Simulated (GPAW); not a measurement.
# HfS2 (P-3m1) in GPAW: settings compared

The runs below take HfS2 through optical spectrum, optical spectrum by the Bethe-Salpeter equation, wannier90, with PBE+U, revPBE.

Everything below comes from runs of GPAW 26.7.0. Logs are shortened: lines on timing, memory, paths and dates and some standing lists are left out, and cuts for length are marked. The log counts tension as positive stress, the text compression.

**The experiment to reproduce.**

“Stress-Tuned Optical Transitions in Layered 1T-MX2 (M=Hf, Zr, Sn; X=S, Se) Crystals”, 2022, pmc:9565717 quotes, for a bulk crystal of HfS2: band gap 1.96 eV (indirect).

The runs below are set against these values where they give the same quantity.

**1. Starting point**

Symmetry: P-3m1, No. 164, trigonal system. The conventional cell has a = 3.640 Å, b = 3.640 Å, c = 6.056 Å, α = 90.00°, β = 90.00°, γ = 120.00°. Hf (site symmetry -3m) has 6 S at 2.54 Å as nearest neighbours. S (site symmetry 3m) is surrounded by 3 Hf at 2.54 Å.

The cell is a database's computed one.

**2. Optical spectrum, PBE+U (atoms moved at random, drawn with an rms of 0.02 Å)**

Input file run.py:

```python
from ase.dft.bandgap import bandgap
from ase.io import read, write
from gpaw import GPAW, PW
from gpaw.response.df import DielectricFunction

atoms = read('HfS2.xyz')

calc = GPAW(mode=PW(400),
            xc='PBE',
            kpts={'size': (7, 7, 4), 'gamma': True},
            occupations={'name': 'fermi-dirac', 'width': 0.001},
            setups={'Hf': ':d,8.0'},
            nbands=24,
            convergence={'density': 1e-06},
            maxiter=150,
            txt='gpaw.txt')
atoms.calc = calc
energy = atoms.get_potential_energy()
calc.write('gs.gpw')
write('result.traj', atoms)
print(f'Energy: {energy:.6f} eV')
print('Fermi level:', round(calc.get_fermi_level(), 4), 'eV')
print(f'Gap: {bandgap(calc)[0]:.4f} eV, direct: {bandgap(calc, direct=True)[0]:.4f} eV')

dense = calc.fixed_density(kpts={'size': (13, 13, 7), 'gamma': True},
                           nbands=42, convergence={'bands': 36},
                           update_fermi_level=True, txt='dense.txt')
dense.write('dense.gpw', mode='all')

df = DielectricFunction('dense.gpw', frequencies={'type': 'nonlinear', 'domega0': 0.05, 'omega2': 10},
                        eta=0.1, ecut=40, nbands=36, eshift=1, intraband=False, txt='df.txt')
for direction in ['x', 'y', 'z']:
    df.get_dielectric_function(xc='RPA', direction=direction, filename=f'df_{direction}.csv')
    e0, e = df.get_macroscopic_dielectric_constant(xc='RPA', direction=direction)
    print(f'{direction}: static eps {e0:.4f} without, {e:.4f} with local fields')
```

Input file HfS2.xyz:

```xyz
3
Lattice="3.6396641800 0.0000000000 0.0000000000 -1.8198320900 3.1520416411 0.0000000000 0.0000000000 0.0000000000 6.0555624700" Properties=species:S:1:pos:R:3 pbc="T T T"
Hf     0.0122893261     -0.0068367783     -0.0060434513
S     -0.0043548582      2.0970123273      1.4281256862
S      1.8300540868      1.0551616996      4.6322691226
```

Potentials or basis: GPAW PAW data sets (gpaw-data 1.2.1), pw.

Launch:

```
OMP_NUM_THREADS=1 python run.py
```

gpaw.txt:

```text
__  _  _
 | _ |_)|_||  |
 |__||  | ||/\| - 26.7.0

Input parameters:
  mode=PW(ecut=400.0),
  convergence={'density': 1e-06},
  kpts=MonkhorstPack(size=(7, 7, 4), gamma=True),
  maxiter=150,
  nbands=24,
  occupations=Occupations(name='fermi-dirac', width=0.001),
  setups={'Hf': ':d,8.0'},
  xc=XC(name='PBE')

Diagonalizing LCAO Hamiltonian
Converting LCAO to pw mode

            S

        S

       Hf

Atoms  # Å, Bohr magnetons
|   | symbol |         x |         y |         z |    initial magnetic moments |
|---|--------|-----------|-----------|-----------|-----------------------------|
| 0 |     Hf |  0.012289 | -0.006837 | -0.006043 | ( 0.0000,  0.0000,  0.0000) |
| 1 |      S | -0.004355 |  2.097012 |  1.428126 | ( 0.0000,  0.0000,  0.0000) |
| 2 |      S |  1.830054 |  1.055162 |  4.632269 | ( 0.0000,  0.0000,  0.0000) |

Unit cell  # Å
| periodic |         x |        y |        z |  lengths |     angles |
|----------|-----------|----------|----------|----------|------------|
|      yes |  3.639664 | 0.000000 | 0.000000 | 3.639664 |  90.000000 |
|      yes | -1.819832 | 3.152042 | 0.000000 | 3.639664 |  90.000000 |
|      yes |  0.000000 | 0.000000 | 6.055562 | 6.055562 | 120.000000 |

Number of symmetries: 1
Symmetry operations  # r_c * U_cc + t_c -> r_c
|   | kind |            matrix            |
|---|------|------------------------------|
| 0 |  E   |  1, 0, 0,  0, 1, 0,  0, 0, 1 |

BZ-sampling:
  Number of BZ points: 196
  Number of IBZ points: 99

  Monkhorst-Pack size: [7, 7, 4]
  Monkhorst-Pack shift: [0.0, 0.0, 0.125]

K-points  # in reciprocal-cell coordinates
|     |                                coordinates |     weight |
|-----|--------------------------------------------|------------|
|   0 | (  0.00000000,   0.00000000,   0.00000000) | 0.00510204 |
|   1 | (  0.00000000,   0.00000000,   0.25000000) | 0.01020408 |
|   2 | (  0.00000000,   0.00000000,   0.50000000) | 0.00510204 |
|   3 | (  0.00000000,   0.14285714,  -0.25000000) | 0.01020408 |
|   4 | (  0.00000000,   0.14285714,   0.00000000) | 0.01020408 |
|   5 | (  0.00000000,   0.14285714,   0.25000000) | 0.01020408 |
|   6 | (  0.00000000,   0.14285714,   0.50000000) | 0.01020408 |
|   7 | (  0.00000000,   0.28571429,  -0.25000000) | 0.01020408 |
|   8 | (  0.00000000,   0.28571429,   0.00000000) | 0.01020408 |
|   9 | (  0.00000000,   0.28571429,   0.25000000) | 0.01020408 |
| ... |                                            |            |
|  98 | (  0.42857143,   0.42857143,   0.50000000) | 0.01020408 |

Plane wave coefficients: 1285
Cutoff: 400.0 eV

Spin-components: 1 (collinear spins)
Bands:           24
Projectors:      16
Spin-degeneracy: 2
Datatype:        complex128

Density:
  Valence electrons: 24.0
  Components: 1
  Grid points: [18 18 28]
  Charge: 0.0  # |e|

Potential:
  Grid points: [18 18 28]

species:
  Hf:
    name:    Hafnium
    Z:       72.0
    valence: 12
    core:    60
    charge:  0.0  # [|e|]
    Hubbard: {U: 8.0,  # eV
              l: 2,
              scale: True}
    compensation charges:
      type: gauss
      rc: 0.41  # [Å]
      lmax: 2
    cutoffs:
      filter: 2.36  # [Å]
      core: 4.02  # [Å]
    projectors
    | kind |    occ | energy [eV] | rcut [Å] |
    |------|--------|-------------|----------|
    |   5s |  2.000 |     -66.831 |    1.397 |
    |   6s |  2.000 |      -5.097 |    1.397 |
    |   5p |  6.000 |     -35.599 |    1.307 |
    |   6p |  0.000 |      -1.401 |    1.307 |
    |   5d |  2.000 |      -2.699 |    1.334 |
    |    d |        |      24.513 |    1.334 |

    Using partial waves for Hf as LCAO basis

  S:
    name:    Sulfur
    Z:       16.0
    valence: 6
    core:    10
    charge:  0.0  # [|e|]
    compensation charges:
      type: gauss
      rc: 0.24  # [Å]
      lmax: 2
    cutoffs:
      filter: 1.77  # [Å]
      core: 1.66  # [Å]
    projectors
    | kind |    occ | energy [eV] | rcut [Å] |
    |------|--------|-------------|----------|
    |   3s |  2.000 |     -17.254 |    0.974 |
    |   3p |  4.000 |      -7.008 |    0.979 |
    |    s |        |       9.957 |    0.974 |
    |    p |        |      20.203 |    0.979 |
    |    d |        |       0.000 |    0.900 |

    Using partial waves for S as LCAO basis

Reference energy: -431601.355070  # eV

eigensolver:
  PPCG
  Converge bands: occupied
  niter=2

density mixing:
  MSR1-Mixer
  Pratt-step length: 0.05
  Maximum mixing coefficient: 0.75
  Old densities: 10
  SVD Regularization: 0.005
  Good broyden scale: 1.0
  Trust region scale: 1.0
  Backstep threshold: 4.0
  History deletion threshold: 6.0
  Fourier metric: weight=20.0, sigma=0.015

occupation numbers:
  Fermi-Dirac:
    width: 0.0010  # eV

poisson solver:
  ecut: 3200.0  # eV

xc functional:
  name: PBE with 2 nearest neighbor stencil

convergence criteria:
- Maximum integral of absolute [dens]ity change: 1e-06 electrons / valence electron
- Maximum [total energy] change in last 3 cyles: 0.0005 eV / valence electron
- Maximum integral of absolute [eigenst]ate change: 4e-08 eV^2 / valence electron
maximum number of iterations: 150

SCF iterations
|iter     | |      energy | eigst |  dens |
|---------|-|-------------|-------|-------|
|iter:   1| |  -16.765077 | -0.08 |       |
|iter:   2| |  -16.371759 | -1.79 | -0.90 |
|iter:   3| |  -15.056432 | -0.97 | -0.95 |
|iter:   4| |  -15.109432 | -2.30 | -1.52 |
|iter:   5| |  -15.121445 | -2.96 | -1.76 |
|iter:   6| |  -15.142754 | -3.41 | -2.04 |
|iter:   7| |  -15.145584 | -3.89 | -2.76 |
|iter:   8| |  -15.145961c| -5.02 | -3.31 |
|iter:   9| |  -15.146027c| -5.53 | -3.67 |
|iter:  10| |  -15.146031c| -6.49 | -4.15 |
|iter:  11| |  -15.146031c| -7.77c| -4.67 |
|iter:  12| |  -15.146031c| -7.66c| -5.17 |
|iter:  13| |  -15.146031c| -8.33c| -5.73 |
|iter:  14| |  -15.146031c| -8.94c| -6.04c|

Converged in 14 steps
Energy contributions relative to reference atoms: (reference = -431601.355070)

Energy contributions:
  Kinetic:          24.550956
  Coulomb:         -26.317192
  Zero:             -0.206554
  External:          0.000000
  Xc:              -13.173241
  Entropy:          -0.000000
  Spinorbit:         0.000000
  ----------------------------
  Free energy:     -15.146031
  Extrapolated:    -15.146031

dipole moment: (-19.806416, 11.447642, 22.025214)  # |e|*Ang

Fermi level: 6.613
Eigenvalues  # (at kpt = [0.000, 0.000, 0.000])
| band index |      eig [eV] | occ [0-2] |
|------------|---------------|-----------|
|          0 |       -58.764 |     2.000 |
|        ... |               |           |
|          4 |        -8.012 |     2.000 |
|          5 |        -6.229 |     2.000 |
|          6 |         0.734 |     2.000 |
|          7 |         2.657 |     2.000 |
|          8 |         2.689 |     2.000 |
|          9 |         5.023 |     2.000 |
[... 8 lines left out ...]
|         18 |        11.397 |     0.000 |
|         19 |        14.386 |     0.000 |
|        ... |               |           |
|         23 |        19.182 |     0.000 |

Gap: 2.644 eV
Transition (v -> c):
  (s=0, k=4, n=11, [0.00, 0.14, 0.00]) -> (s=0, k=14, n=12, [0.00, 0.43, 0.50])
Direct/indirect transitions are different
Direct gap: 3.438 eV
Transition at: (s=0, k=55, n=11, [0.29, 0.00, -0.25])
# Writing to gs.gpw (mode='')
```

Wall time 17 min (1 thread of Arm Neoverse V1, shared host); peak memory 1.1 GiB.

Results:

* Free energy: -15.1460 eV
* Band gap on the k mesh: 2.64 eV, indirect (least direct gap 3.44 eV)

Dielectric function (mean over the directions given):
| energy (eV) | real part | imaginary part |
| --- | --- | --- |
| 0.25 | 4.40 | 0.00 |
| 0.67 | 4.43 | 0.01 |
| 1.15 | 4.48 | 0.01 |
| 1.66 | 4.58 | 0.02 |
| 2.18 | 4.73 | 0.03 |
| 2.66 | 4.92 | 0.05 |
| 3.17 | 5.23 | 0.07 |
| 3.56 | 5.57 | 0.11 |
| 4.03 | 6.24 | 0.20 |
| 4.51 | 7.65 | 0.70 |
| 5.01 | 8.49 | 5.25 |
| 5.53 | 4.91 | 7.45 |
| 6.07 | 3.99 | 2.58 |
| 6.55 | 4.55 | 3.32 |
| 6.87 | 5.47 | 3.50 |
| 7.38 | 4.07 | 5.64 |
| 7.90 | 3.39 | 5.62 |
| 8.43 | 2.79 | 5.95 |
| 8.89 | 1.58 | 5.92 |
| 9.47 | 0.44 | 5.37 |
| 9.76 | -0.14 | 5.01 |
| 10.26 | -0.43 | 4.37 |
| 10.78 | -0.62 | 3.64 |
| 11.31 | -0.80 | 3.43 |
| 11.85 | -0.73 | 2.58 |
| 12.30 | -0.51 | 2.19 |
| 12.77 | -0.37 | 2.37 |
| 13.24 | -0.61 | 2.09 |
| 13.72 | -0.61 | 1.76 |
| 14.22 | -0.43 | 1.50 |
| 14.73 | -0.41 | 1.35 |
| 15.26 | -0.26 | 1.16 |
| 15.80 | -0.06 | 1.06 |
| 16.21 | 0.05 | 1.07 |
| 16.78 | 0.09 | 1.13 |
| 17.36 | 0.09 | 1.06 |
| 17.96 | 0.01 | 1.08 |
| 18.58 | -0.10 | 0.97 |
| 19.22 | -0.10 | 0.80 |
| 19.87 | 0.02 | 0.71 |

Caveat: the long-wavelength limit can be off by several per cent where d states take part; response on these states lacks terms of the Hamiltonian; independent-particle spectra lack excitons; spin-orbit coupling is left out, which moves the levels of the heavy elements; an odd mesh through Γ misses points on the zone boundary, where band edges often lie.

(Part 1 of 3 ends here.)
